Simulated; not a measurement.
Na under changes of volume

One of the cells (37.814 Å³/atom); the others are scaled copies at fixed shape and fractional positions:

```
Na
1.0
     3.76700    0.00000    0.00000
    -1.88350    3.26232    0.00000
     0.00000    0.00000    6.15400
Na
2
Direct
  0.66667 0.33333 0.75000
  0.33333 0.66667 0.25000
```

This isn't the form of Na at room conditions, which is bcc.

- Program: an electronic-structure code
- Functional: r2SCAN
- Potentials or basis: all-electron LAPW, scalar-relativistic
- Cutoff: 71 eV (chosen from the basis error)
- Basis error allowed: 0.001 eV/atom
- k mesh: 8 × 8 × 5
- Occupations: fermi-dirac, width 0.05 eV
- Spin: no spin polarisation

```csv
volume (Å³/atom),energy over the lowest point (meV/atom),pressure (GPa)
35.545,?,?
36.301,1.29,0.3
37.057,0.25,0.1
37.814,0.00,0.0
38.570,0.46,-0.2
39.326,1.54,-0.3
40.083,3.26,-0.4
```

**Question.** What does the run at 35.545 Å³/atom give?

**Answer.** Energy over the lowest point 3.18 meV/atom; pressure 0.5 GPa.

Worked out: A Birch-Murnaghan fit of order 3 (a polynomial in V^(-2/3)) to the other rows has its minimum at 37.70 Å³/atom with B0 = V·E''(V) = 7.6 GPa and B' = 3.2 at fixed shape and positions, which overstates the stiffness. It gives 3.16 meV/atom at 35.545 Å³/atom, against the run's 3.18, and -dE/dV = 0.5 GPa, against 0.5.

Energies are extrapolated to zero smearing.

Cost: 7 timed runs behind this (r2SCAN single point; inputs of 2 atoms) took 2.3 to 2.5 s of wall time each (median 2.3 s), on one thread of Arm Neoverse V1. Launch command: `dft run input.yaml --threads 1 --pin off --max-ram 3072MiB --backend cpu --events-out ev --progress --plain --runs-dir out`. The hosts were shared with other jobs. The program was a development build.
